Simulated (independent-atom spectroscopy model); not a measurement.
# MnP₄: electron backscattering and penetration

Material: MnP₄, density 4.066 g/cm³ (from a cell in the Crystallography Open Database). Monte Carlo simulation with 6000 electron tracks, free-atom Dirac elastic cross sections and the Joy-Luo stopping power; no straggling, secondaries or channelling.

Beam tilt 60° from the normal.

| beam (keV) | backscatter coefficient | mean exit energy / beam energy | depth holding 99 % of tracks (nm) | median deposition depth (nm) | radius holding 90 % of exits (nm) |
| --- | --- | --- | --- | --- | --- |
| 5 | 0.44 | 0.73 | 190 | 49 | 130 |
| 20 | 0.43 | 0.74 | 2000 | 540 | 1400 |
| 50 | 0.43 | 0.74 | 9600 | 2700 | 6800 |

Run: 2.0 s of CPU time on 1 thread of Intel(R) Xeon(R) Processor @ 2.60GHz (shared host), peak memory 0.87 GiB.
